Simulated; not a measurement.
**AlTlF4: predicting SCF behaviour**

The cell (12 atoms) is AlTlF4 as an experimental structure (space group I4/mcm). Sizeable forces remain on the atoms, so the positions aren't those of the computed minimum. Source: COD entry 1000407, which need not be the ambient phase.

```yaml
crystal:
  lattice:
    - [-2.57090, 2.57090, 6.40350]
    - [2.57090, -2.57090, 6.40350]
    - [2.57090, 2.57090, -6.40350]
  atoms:
    - { symbol: Tl, position: [0.75000, 0.25000, 0.50000] }
    - { symbol: Tl, position: [0.25000, 0.75000, 0.50000] }
    - { symbol: Al, position: [0.00000, 0.00000, 0.00000] }
    - { symbol: Al, position: [0.50000, 0.50000, 0.00000] }
    - { symbol: F, position: [0.22370, 0.27630, 0.50000] }
    - { symbol: F, position: [0.27630, 0.77630, 0.05260] }
    - { symbol: F, position: [0.77630, 0.72370, 0.50000] }
    - { symbol: F, position: [0.72370, 0.22370, 0.94740] }
    - { symbol: F, position: [0.13710, 0.13710, 0.00000] }
    - { symbol: F, position: [0.36290, 0.36290, 0.00000] }
    - { symbol: F, position: [0.86290, 0.86290, 0.00000] }
    - { symbol: F, position: [0.63710, 0.63710, 0.00000] }
```

Atoms are numbered from 1 in the order listed.

Theory: DFT, PBE, PAW, plane waves, scalar-relativistic.

* Plane-wave cutoff: 420 eV
* k-point mesh: 4×4×5 (Γ-centred)
* Occupations: Gaussian smearing, 0.03 eV
* Spin: off

The starting density is a sum of atomic densities corrected by a trained network, so it is already close to self-consistency.

Gaps of semilocal functionals run low against measured ones.

The mesh has less symmetry than the lattice, which lowers the symmetry of the run.

Default run: converged in 7 iterations, with a gap of 4.23 eV on the k-mesh. The search for lower states is off, and runs that name a mixer don't switch to direct minimisation.

Problem. Outcome with cutoff 120 eV (limit 70 iterations)?

Solution. Converged in 10 iterations: free energy shifted by +51321 meV/atom, so these numbers say nothing of the material, forces change by up to 3.090 eV/Å, pressure -5.1 GPa against 4.2.

Problem. What happens with Fermi–Dirac smearing, width 2.0 eV (limit 70 iterations)?

Solution. Converged in 7 iterations: free energy shifted by -808 meV/atom, zero-width estimate shifted by +432 meV/atom, so these numbers say nothing of the material, forces change by up to 0.252 eV/Å, pressure 13.9 GPa against 4.2.

Problem. Change to Fermi–Dirac width 0.001 eV, no switch to direct minimisation (limit 70 iterations). Does it converge, and to what?

Solution. Converged in 7 iterations: free energy unchanged, zero-width estimate unchanged.

Problem. Change to one k-point (Gamma), no switch to direct minimisation (limit 70 iterations). Does it converge, and to what?

Solution. Converged in 8 iterations: free energy shifted by +32.6 meV/atom, forces change by up to 0.569 eV/Å, pressure 4.9 GPa against 4.2.

Problem. Rank these settings by the iterations they needed, fewest first.
A. default SCF settings
B. Broyden, β 0.3, history 3, no preconditioner
C. linear mixing, β 0.3, no preconditioner

Solution. B (6), A (7), C (12).

Time and hardware: 7 timed runs behind this (inputs of 12 atoms) took 0.75 to 10 s of wall time each (median 4.6 s), on 2 threads of Intel Xeon 6975P-C (Granite Rapids). Launch command: `dft run input.yaml --threads 2 --pin off --max-ram 5120MiB --backend cpu --events-out ev --progress --plain --runs-dir out`. The hosts were shared, and the program was a development build.
